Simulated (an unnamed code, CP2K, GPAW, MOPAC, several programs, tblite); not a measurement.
# What each method gives for Rb₂PtC₂ (P-3m1)

Rb₂PtC₂ (P-3m1) from a database of computed structures, relaxed with r2SCAN in the unnamed code, was computed with several methods. The symmetry is P-3m1 (No. 164, trigonal); conventional cell a = 5.388 Å, c = 5.221 Å, 26.25 Å³ an atom. Around Rb lie 6 C at 3.15–3.58 Å; around Pt lie 2 C at 1.98 Å; around C lie 1 C at 1.26 Å and 1 Pt at 1.98 Å and 6 Rb at 3.15–3.58 Å. The values are computed, spin-unpolarised, and not measurements.

```cif
data_structure
_symmetry_space_group_name_H-M 'P 1'
_symmetry_Int_Tables_number 1
_cell_length_a 5.3876
_cell_length_b 5.3876
_cell_length_c 5.2208
_cell_angle_alpha 90.000
_cell_angle_beta 90.000
_cell_angle_gamma 120.000
_cell_volume 131.24
loop_
_atom_site_label
_atom_site_type_symbol
_atom_site_fract_x
_atom_site_fract_y
_atom_site_fract_z
_atom_site_occupancy
Rb1 Rb 0.33333 0.66667 0.28012 1
Rb2 Rb 0.66667 0.33333 0.71988 1
Pt1 Pt 0.00000 0.00000 0.00000 1
C1 C 0.00000 0.00000 0.62105 1
C2 C 0.00000 0.00000 0.37895 1
```

Gaps and times are for a single point on this cell; volume and bulk modulus come from each method's own relaxation or energy curve at fixed shape, which is too stiff where a cell has free coordinates or axes. Times are rough, from shared hosts (Arm Neoverse V2), and each method has its own mesh and cell size. A dagger marks a closed or tiny gap in a crystal that DFT finds insulating: a failure of the method or a wrong SCF state. A double dagger marks a value from a curve with shape and coordinates held. GFN1-xTB (tblite): levels, charges or heat of formation failed a check of plausibility, so no values are given. The energy curve of PM7 (MOPAC) is jagged, so its SCF state, and with it the gap, is in doubt. PM6 (MOPAC), PM7 (MOPAC), GFN1-xTB (tblite), GFN2-xTB (tblite) treat a cluster of cells at its zone centre, which samples few k points: where these miss a band edge, the gap comes out too large for that reason alone. Gaps from k meshes are read at a limited set of points (mesh, symmetry points, PBE's band edges), so each method's own least gap may be somewhat smaller. xTB and the PM methods were fitted mostly to molecules, and can miss a solid's gap by electronvolts. Minimal bases can be far off for gaps. GLLB-SC's gap includes the derivative discontinuity. d marks a direct gap, i an indirect one (no mark: not told apart), a dash a value that wasn't computed or didn't pass its checks.

| method | kind | gap (eV) | own volume (Å³/atom) | bulk modulus (GPa) | atoms computed | processor time |
| --- | --- | --- | --- | --- | --- | --- |
| light PBE (260 eV, its own mesh) | light plane-wave | 1.03 d | – | – | 5 | 1.3 s |
| GFN1-xTB (tblite) | tight binding | – | – | – | 40 | – |
| GFN2-xTB (tblite) | tight binding | 0.00† | 25.05‡ | 58‡ | 40 | – |
| PM7 (MOPAC) | semi-empirical | 3.70 | – | – | 40 | – |
| PM6 (MOPAC) | semi-empirical | 5.77 | – | – | 40 | – |
| PBE | semilocal | 1.14 d | 27.12 | 53‡ | 5 | 6.4 s |
| PBE/SZV (CP2K) | small basis | 0.84 i | 27.75‡ | 59‡ | 5 | – |
| r2SCAN | semilocal | 1.27 d | 26.25 | 59‡ | 5 | 17 s |
| PBE/DZVP (CP2K) | small basis | 1.13 d | 26.85‡ | 55‡ | 5 | – |
| GLLB-SC (GPAW) | model potential | 2.74 | – | – | 5 | – |

Against r2SCAN (1.27 eV) and with closed or daggered gaps left aside, the nearest gap at the points sampled is that of PBE (-0.13 eV) and the farthest that of PM6 (MOPAC) (+4.50 eV). r2SCAN is only a yardstick of convenience: semilocal gaps usually lie below measured ones, which GLLB-SC and hybrids aim to mend.

Volumes against r2SCAN's: PBE +3.3 %.

No spin-orbit coupling is included; it can move band edges with weight on the heavy atoms by tenths of an eV.
